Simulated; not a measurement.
# Au (Fm-3m) in the unnamed code: notebook

Aim: see how the results for Au move with the level of theory and the settings. Levels: PBE, LDA. Tasks: band structure, single point, equation of state.

Everything below comes from runs of the unnamed code. Logs are shortened: lines on timing, memory, paths and dates and some standing lists are left out, and cuts for length are marked.

**What was measured.**

From “Exploring toroidal anvil profiles for larger sample volumes above 4 Mbar”, 2024, pmc:11102561, for a bulk crystal of Au: bulk modulus 167 GPa.

How close the calculation comes is told below.

**1. The crystal as given**

The structure is cubic, space group Fm-3m (No. 225). Conventional cell: a = 4.070 Å, b = 4.070 Å, c = 4.070 Å, α = 90.00°, β = 90.00°, γ = 90.00°. Au (site symmetry m-3m) is surrounded by 12 Au at 2.88 Å.

**2. Band structure, PBE**

input.yaml

```yaml
crystal:
  lattice:
    - [0.0, 2.035, 2.035]
    - [2.035, 0.0, 2.035]
    - [2.035, 2.035, 0.0]
  atoms:
    - { symbol: Au, position: [0.0, 0.0, 0.0] }
hamiltonian:
  xc: pbe
  pseudopotentials: { kind: paw, core: large }
kpoints:
  mp_grid: { grid: [11, 11, 11] }
  band_path:
    path:
      - [[0.0, 0.0, 0.0], [0.5, 0.0, 0.5], [0.5, 0.25, 0.75], [0.375, 0.375, 0.75], [0.0, 0.0, 0.0], [0.5, 0.5, 0.5], [0.625, 0.25, 0.625], [0.5, 0.25, 0.75], [0.5, 0.5, 0.5], [0.375, 0.375, 0.75]]
      - [[0.625, 0.25, 0.625], [0.5, 0.0, 0.5]]
    npoints: 14
scf:
  occupations: { method: fermi_dirac, width: 0.05 }
  n_extra_bands: 6
output:
  forces: true
  stress: true
  eigenvalues: true
  fatbands: false
```

Potentials or basis: unnamed-code PAW large core.

The run is started by

```sh
$ dft run input.yaml --threads 2 --pin off --max-ram 5120MiB --backend cpu --events-out ev --progress --plain --runs-dir out
```

The log of the run:

```text
Warning: RAYON_NUM_THREADS=2 ignored (pool sized by the plan → 2); use --threads N
scf.n_extra_bands = 6 over 6 filled bands (N_el = 11.0): the run solves 12 bands
Engine: dft, aarch64-unknown-linux-gnu
Pseudopotentials: kind: paw
Pseudopotential: Au, paw, valence charge 11, recommended cutoff 420 eV (normal), Au.paw#standard-large-core
Functional definition: PBE
  parameter kappa = 0.804
  parameter beta = 0.06672455060314922
  exchange = pbe_x(kappa = kappa, mu = beta*pi^2/3)
  correlation = pbe_c(beta = beta)
Crystal: 1 atoms, lattice volume = 16.855 Å³
Basis set: ecut = 420 eV, 331 PW (Γ), exchange–correlation on 40×40×40 points (8 copies of the dense FFT grid, shifted against one another)
Bands: 12, of which v1, the nominal top of the filled ones, is band 6 counted from 1 (5 counted from 0)
Symmetry: 48 space group operations
Space group: Fm-3m (ITA 225), of the structure as read, at distance tolerance 2.6e-5 Å
k-points: 56 of 1331
Non-local potential: Au, projectors of the file, l = 0: 2, l = 1: 2, l = 2: 2, l = 3: 1
PAW form: soft (Blöchl's): semilocal exchange-correlation on the pseudo side does not see the compensation charge
PAW one-centre angular grid: Au, 590 points (default); XC on 64 Gauss nodes
Initial density: superposition of atomic densities (chi_scale 0.1, normalization cell)
Initial wavefunctions: pseudopotential atomic-orbital guess
Functional: x = pbe(κ = 0.804, μ = 0.2195149727645171), c = pbe(β = 0.06672455060314922)
SCF iter   1: F=—  HF=-10600.652031 eV  |F-HF|=—  |Δ(HF+E_count)|=         —  Δρ=6.85e-2  dr2=8.61e-1  ethr=3.10e-3  ⟨swp⟩=6.1  Hψ=5103  notcnv=0  defer=1
preconditioner: auto → none  [metal: Δε(μ)=0.065 eV  Ē_g=19.445 eV  σ=0.050 eV  W_gap=0.31  n_scr=0 (ndim 8)  ℏωp=30.0 eV  f_vac=0.000  D(μ)=0.41/eV (n_scr^D=0)]
SCF iter   2: F=—  HF=-10600.395636 eV  |F-HF|=—  |Δ(HF+E_count)|=   2.56e-1  Δρ=1.50e-2  dr2=1.77e-2  ethr=3.10e-3  ⟨swp⟩=2.4  Hψ=1630  notcnv=0  defer=104
SCF iter   3: F=—  HF=-10600.388525 eV  |F-HF|=—  |Δ(HF+E_count)|=   7.11e-3  Δρ=6.24e-3  dr2=2.88e-3  ethr=1.61e-4  ⟨swp⟩=2.4  Hψ=1290  notcnv=0  defer=105
SCF iter   4: F=—  HF=-10600.387859 eV  |F-HF|=—  |Δ(HF+E_count)|=   6.65e-4  Δρ=4.78e-4  dr2=1.51e-5  ethr=2.62e-5  ⟨swp⟩=1.0  Hψ=567  notcnv=0  defer=105
SCF iter   5: F=—  HF=-10600.387865 eV  |F-HF|=—  |Δ(HF+E_count)|=   5.13e-6  Δρ=3.85e-5  dr2=5.09e-8  ethr=9.09e-10  ⟨swp⟩=8.9  Hψ=4527  notcnv=0
SCF iter   6: F=-10600.387865 eV  HF=-10600.387865 eV  |F-HF|=1.48e-9  |Δ(HF+E_count)|=   7.94e-8  Δρ=5.78e-6  dr2=2.55e-9  ethr=4.63e-10  ⟨swp⟩=2.7  Hψ=2240  notcnv=0
SCF 1 converged in 6 iterations: F = -10600.387865 eV  dr2 = 2.55e-9
NSCF: frozen V_eff on 142 k-points
SCF converged after 6 iterations
Free energy (F): -10600.387865 eV
Harris-Foulkes:  -10600.387865 eV  (|F-HF|=1.48e-9)
Internal energy: -10600.386519 eV  (E = F + TS)
E sigma→0 (E₀):  -10600.387192 eV
Entropy (-TS):   -0.001346 eV (-1.346 meV/atom)
Fermi energy:    16.197280 eV
--- Per-component energies (eV) ---
  E_band       = 130.496598
  E_kinetic    = 346.103243
  E_local      = -370.470860  (includes V_loc(G=0)·N_el)
  E_nonlocal   = 216.339900
  E_hartree    = 102.592969
  E_xc         = -307.047946
  E_vxc        = -145.036966  (∫ρ·V_xc dr)
  E_paw        = -9606.519993  (= ΣΔE_a)
  E_vpaw       = -121.625623  (= ΣTr[D̂ρ^β])
  E_aug_tail   = 0.000321  (compensation charges beyond the density's cutoff)
  E_ewald      = -981.384152
  E_smearing   = -0.001346  (= −TS)
  E_closure    = 0.000000  (closes the sum)
  Σ components = -10600.387865   (vs F -10600.387865, Δ=0.00e0)
--- Forces (eV/Å), atoms counted from 1 ---
  atom   1  Au    -0.00000000     0.00000000     0.00000000
  max |Σ_I F_I| component: 5.67e-32 eV/Å
--- Stress (GPa, compression-positive) ---
       10.662845       0.000000       0.000000
       -0.000000      10.662845       0.000000
       -0.000000       0.000000      10.662845
  P = ⅓ Tr σ = 10.6628 GPa (106.628 kbar)
--- Band table (eV; the first three rows and the last of 56) ---
  k-point 0: bands = ["6.1802", "11.4075", "11.4075", "11.4075", "12.9511", "12.9511", "30.6397", "34.6872", "34.6872", "34.6872", "39.6566", "44.2179"]
  k-point 1: bands = ["6.4707", "11.3161", "11.5041", "11.5041", "12.9100", "12.9100", "30.9643", "33.0773", "35.0334", "35.0334", "40.4602", "42.4393"]
  k-point 2: bands = ["7.2670", "11.1676", "11.6782", "11.6782", "12.9136", "12.9136", "29.9192", "31.8040", "35.8820", "35.8820", "38.3030", "40.3820"]
  k-point 55: bands = ["10.1049", "10.6408", "11.2266", "12.8411", "14.4057", "20.4270", "22.1410", "23.1219", "26.3141", "37.3789", "39.3711", "41.1657"]
```

bands.tsv:

```text
# k_distance	band_0	band_1	band_2	band_3	band_4	band_5	band_6	band_7	band_8	band_9	band_10	band_11
# fermi_ev = 16.197280
# lock_threshold_ev = 1e-6
# [0, 0, 0] at k_distance = 0.000000
[... 153 lines left out ...]
9.714898	-7.088059	-6.773542	-2.261292	-2.213366	-1.749354	1.725754	5.594199	9.340708	10.388680	17.809747	20.107884	26.968461
9.753884	-7.127893	-6.814771	-2.161628	-2.084897	-1.727462	1.480672	5.674944	9.559197	10.256097	17.648301	19.988681	27.056335
9.792871	-7.160682	-6.845802	-2.120242	-1.927972	-1.710375	1.270270	5.736310	9.746922	10.151737	17.485511	19.917337	27.128515
9.831857	-7.185090	-6.867380	-2.090042	-1.801354	-1.698133	1.105441	5.779359	9.892129	10.076511	17.348112	19.877869	27.182292
9.870843	-7.200141	-6.880089	-2.071661	-1.717739	-1.690776	0.998876	5.804874	9.984279	10.031090	17.256417	19.858566	27.215478
9.909830	-7.205222	-6.884286	-2.065490	-1.688320	-1.688320	0.961811	5.813326	10.015903	10.015903	17.224429	19.852844	27.226708
```

Run time: 1 s. Hardware: 2 threads of Arm Neoverse V1, shared host; peak memory 0.25 GiB.

Results:

| Item | Value |
| --- | --- |
| Free energy | -10600.3879 eV |
| Pressure | 10.7 GPa |
| Band gap on the k mesh | none (metal or under the smearing width) |

Levels at the corners of the path, in eV from the Fermi level:
```tsv
point	band 2	band 3	band 4	band 5	band 6	band 7	band 8	band 9
Γ	-4.79	-4.79	-4.79	-3.25	-3.25	14.44	18.49	18.49
X	-6.88	-2.07	-1.69	-1.69	0.96	5.81	10.02	10.02
W	-5.27	-5.27	-3.40	-1.69	4.74	6.32	6.32	9.47
K	-5.96	-3.92	-2.96	-2.15	3.85	4.68	7.47	12.64
Γ	-4.79	-4.79	-4.79	-3.25	-3.25	14.44	18.49	18.49
L	-4.83	-4.83	-2.02	-2.02	-1.04	3.10	13.90	17.16
U	-5.96	-3.92	-2.96	-2.15	3.85	4.68	7.47	12.64
W	-5.27	-5.27	-3.40	-1.69	4.74	6.32	6.32	9.47
L	-4.83	-4.83	-2.02	-2.02	-1.04	3.10	13.90	17.16
K	-5.96	-3.92	-2.96	-2.15	3.85	4.68	7.47	12.64
U	-5.96	-3.92	-2.96	-2.15	3.85	4.68	7.47	12.64
X	-6.88	-2.07	-1.69	-1.69	0.96	5.81	10.02	10.02
```

Caveat: spin-orbit coupling is left out, which moves the levels of the heavy elements; this set keeps more shells in the core, which shifts pressures and gaps.

**3. Single point, LDA, 15.84 Å³/atom (volume scaled by 0.94)**

input.yaml

```yaml
crystal:
  lattice:
    - [0.0, 1.9934577312, 1.9934577312]
    - [1.9934577312, 0.0, 1.9934577312]
    - [1.9934577312, 1.9934577312, 0.0]
  atoms:
    - { symbol: Au, position: [0.0, 0.0, 0.0] }
hamiltonian:
  xc: lda
  pseudopotentials: { kind: paw, xc_functional: lda, accuracy: standard }
kpoints:
  mp_grid: { grid: [11, 11, 11] }
scf:
  occupations: { method: fermi_dirac, width: 0.05 }
output:
  forces: true
  stress: true
  eigenvalues: true
```

Potentials or basis: JTH PAW LDA.

The run is started by

```sh
$ dft run input.yaml --threads 2 --pin off --max-ram 5120MiB --backend cpu --events-out ev --progress --plain --runs-dir out
```

The log of the run:

```text
Warning: the checks of this Au dataset prove no rule for summing its radial tables, as where they were carried onto another mesh than they were made on, and Gregory's rule is taken, under which a leading mesh point left out moves its sums only by what lay on the interval it spanned. That does not make them correct, and they differ from Quantum ESPRESSO's on this file; a re-export a fraction of a mesh step off can move them. hamiltonian.pseudopotentials.radial_quadrature: simpson_from_first_knot sums it by `pw.x`'s rule; on a PAW file no value gives `pw.x`'s numbers. What more to know: hamiltonian.pseudopotentials.radial_quadrature, in the input reference
Warning: RAYON_NUM_THREADS=2 ignored (pool sized by the plan → 2); use --threads N
[... 2 set-up lines as earlier in the session ...]
Pseudopotential: Au, paw, valence charge 11, recommended cutoff 750 eV (normal), Au.paw
Functional definition: SPW92
  exchange = slater_x
  correlation = pw_c
Crystal: 1 atoms, lattice volume = 15.843 Å³
Basis set: ecut = 750 eV, 725 PW (Γ)
Bands: 10, of which v1, the nominal top of the filled ones, is band 6 counted from 1 (5 counted from 0)
[... 1 set-up line as earlier in the session ...]
Space group: Fm-3m (ITA 225), of the structure as read, at distance tolerance 2.5e-5 Å
k-points: 56 of 1331
Non-local potential: Au, projectors of the file, l = 0: 2, l = 1: 2, l = 2: 2
[... 28 lines left out ...]
  E_hartree    = 89.685324
  E_xc         = -151.839955
  E_vxc        = -187.369206  (∫ρ·V_xc dr)
  E_paw        = -9416.840636  (= ΣΔE_a)
  E_vpaw       = -69.301884  (= ΣTr[D̂ρ^β])
  E_aug_tail   = 0.000043  (compensation charges beyond the density's cutoff)
  E_ewald      = -1001.835514
  E_smearing   = -0.002198  (= −TS)
  E_closure    = -0.000000  (closes the sum)
  Σ components = -10262.084588   (vs F -10262.084588, Δ=0.00e0)
--- Forces (eV/Å), atoms counted from 1 ---
  atom   1  Au    -0.00000000    -0.00000000    -0.00000000
  max |Σ_I F_I| component: 3.08e-33 eV/Å
--- Stress (GPa, compression-positive) ---
       10.419151       0.000000       0.000000
        0.000000      10.419151       0.000000
        0.000000      -0.000000      10.419151
  P = ⅓ Tr σ = 10.4192 GPa (104.192 kbar)
--- Band table (eV; the first three rows and the last of 56) ---
  k-point 0: bands = ["6.7139", "12.3600", "12.3600", "12.3600", "14.1051", "14.1051", "32.6292", "36.8960", "36.8960", "36.8960"]
  k-point 1: bands = ["7.0194", "12.2562", "12.4677", "12.4677", "14.0579", "14.0579", "32.9827", "35.1093", "37.2528", "37.2528"]
  k-point 2: bands = ["7.8551", "12.0827", "12.6628", "12.6628", "14.0584", "14.0584", "31.8006", "33.8533", "38.1012", "38.1012"]
  k-point 55: bands = ["10.8954", "11.4891", "12.1361", "13.9591", "15.7227", "21.9443", "23.6185", "24.6917", "28.0371", "39.7458"]
```

It took 1.1 s on 2 threads of Arm Neoverse V1, shared host; peak memory 0.26 GiB.

What came out:

```
Free energy            : -10262.0846 eV
Pressure               : 10.4 GPa
Band gap on the k mesh : none (metal or under the smearing width)
```

**4. Single point, LDA, 16.18 Å³/atom (volume scaled by 0.96)**

Edit input.yaml of step 3 so:

```diff
@@ -2,5 +2,5 @@
   lattice:
-    - [0.0, 1.9934577312, 1.9934577312]
-    - [1.9934577312, 0.0, 1.9934577312]
-    - [1.9934577312, 1.9934577312, 0.0]
+    - [0.0, 2.0074966285, 2.0074966285]
+    - [2.0074966285, 0.0, 2.0074966285]
+    - [2.0074966285, 2.0074966285, 0.0]
   atoms:
@@ -18 +18,5 @@
   eigenvalues: true
+  write_density: true
+  write_potential: true
+  elf: true
+  volumetric_format: npy
```

The run is started by

```sh
$ dft run input.yaml --threads 2 --pin off --max-ram 5120MiB --backend cpu --events-out ev --progress --plain --runs-dir out
```

Wall time 1.4 s (2 threads of Arm Neoverse V1, shared host); peak memory 0.26 GiB.

Results (log left out):

| Quantity | Value |
| --- | --- |
| Free energy | -10262.1011 eV |
| Pressure | 5.4 GPa |
| Band gap on the k mesh | none (metal or under the smearing width) |

**5. Single point, LDA, 16.52 Å³/atom (volume scaled by 0.98)**

input.yaml

```yaml
crystal:
  lattice:
    - [0.0, 2.0213418704, 2.0213418704]
    - [2.0213418704, 0.0, 2.0213418704]
    - [2.0213418704, 2.0213418704, 0.0]
  atoms:
    - { symbol: Au, position: [0.0, 0.0, 0.0] }
hamiltonian:
  xc: lda
  pseudopotentials: { kind: paw, xc_functional: lda, accuracy: standard }
kpoints:
  mp_grid: { grid: [11, 11, 11] }
scf:
  occupations: { method: fermi_dirac, width: 0.05 }
output:
  forces: true
  stress: true
  eigenvalues: true
```

The run is started by

```sh
$ dft run input.yaml --threads 2 --pin off --max-ram 5120MiB --backend cpu --events-out ev --progress --plain --runs-dir out
```

Wall time 1.1 s (2 threads of Arm Neoverse V1, shared host); peak memory 0.26 GiB.

The run converged. Its results:

```
Free energy            : -10262.1077 eV
Pressure               : 1.0 GPa
Band gap on the k mesh : none (metal or under the smearing width)
```

**6. Single point, LDA, 16.85 Å³/atom**

Edit input.yaml of step 5 so:

```diff
@@ -2,5 +2,5 @@
   lattice:
-    - [0.0, 2.0213418704, 2.0213418704]
-    - [2.0213418704, 0.0, 2.0213418704]
-    - [2.0213418704, 2.0213418704, 0.0]
+    - [0.0, 2.035, 2.035]
+    - [2.035, 0.0, 2.035]
+    - [2.035, 2.035, 0.0]
   atoms:
```

Potentials or basis: JTH PAW LDA.

The run is started by

```sh
$ dft run input.yaml --threads 2 --pin off --max-ram 5120MiB --backend cpu --events-out ev --progress --plain --runs-dir out
```

Wall time 1 s (2 threads of Arm Neoverse V1, shared host); peak memory 0.26 GiB.

The run converged. Its results:

- Free energy: -10262.1056 eV
- Pressure: -2.9 GPa
- Band gap on the k mesh: none (metal or under the smearing width)

**7. Single point, LDA, 17.19 Å³/atom (volume scaled by 1.02)**

Edit input.yaml of step 6 so:

```diff
@@ -2,5 +2,5 @@
   lattice:
-    - [0.0, 2.035, 2.035]
-    - [2.035, 0.0, 2.035]
-    - [2.035, 2.035, 0.0]
+    - [0.0, 2.048477214, 2.048477214]
+    - [2.048477214, 0.0, 2.048477214]
+    - [2.048477214, 2.048477214, 0.0]
   atoms:
```

The run is started by

```sh
$ dft run input.yaml --threads 2 --pin off --max-ram 5120MiB --backend cpu --events-out ev --progress --plain --runs-dir out
```

It took 0.91 s on 2 threads of Arm Neoverse V1, shared host; peak memory 0.26 GiB.

The run converged. Its results:

```
Free energy            : -10262.0960 eV
Pressure               : -6.2 GPa
Band gap on the k mesh : none (metal or under the smearing width)
```

**8. Single point, LDA, 17.53 Å³/atom (volume scaled by 1.04)**

Edit input.yaml of step 7 so:

```diff
@@ -2,5 +2,5 @@
   lattice:
-    - [0.0, 2.048477214, 2.048477214]
-    - [2.048477214, 0.0, 2.048477214]
-    - [2.048477214, 2.048477214, 0.0]
+    - [0.0, 2.0617793868, 2.0617793868]
+    - [2.0617793868, 0.0, 2.0617793868]
+    - [2.0617793868, 2.0617793868, 0.0]
   atoms:
```

The run is started by

```sh
$ dft run input.yaml --threads 2 --pin off --max-ram 5120MiB --backend cpu --events-out ev --progress --plain --runs-dir out
```

Run time: 1 s. Hardware: 2 threads of Arm Neoverse V1, shared host; peak memory 0.26 GiB.

It converged, with:

| Property | Result |
| --- | --- |
| Free energy | -10262.0799 eV |
| Pressure | -9.1 GPa |
| Band gap on the k mesh | none (metal or under the smearing width) |

**9. Single point, LDA, 17.87 Å³/atom (volume scaled by 1.06)**

Edit input.yaml of step 8 so:

```diff
@@ -2,5 +2,5 @@
   lattice:
-    - [0.0, 2.0617793868, 2.0617793868]
-    - [2.0617793868, 0.0, 2.0617793868]
-    - [2.0617793868, 2.0617793868, 0.0]
+    - [0.0, 2.0749120936, 2.0749120936]
+    - [2.0749120936, 0.0, 2.0749120936]
+    - [2.0749120936, 2.0749120936, 0.0]
   atoms:
```

Potentials or basis: JTH PAW LDA.

The run is started by

```sh
$ dft run input.yaml --threads 2 --pin off --max-ram 5120MiB --backend cpu --events-out ev --progress --plain --runs-dir out
```

Wall time 0.97 s (2 threads of Arm Neoverse V1, shared host); peak memory 0.26 GiB.

The run converged. Its results:

| Item | Value |
| --- | --- |
| Free energy | -10262.0579 eV |
| Pressure | -11.7 GPa |
| Band gap on the k mesh | none (metal or under the smearing width) |

**10. Equation of state, LDA**

This step only gathers the single runs of the series.

What came out:

```
Equilibrium volume                      : 16.60 Å³/atom
Bulk modulus                            : 196 GPa
Pressure derivative of the bulk modulus : 5.7
```

Energy against volume, from the lowest point:
```csv
volume (Å³/atom),energy (meV/atom)
15.843,23.12
16.181,6.60
16.518,0.00
16.855,2.06
17.192,11.66
17.529,27.85
17.866,49.77
```

The run has no spin-orbit coupling, so splittings on Au are missing. LDA usually gives volumes a few per cent too small.

[end of part 1 of 2]
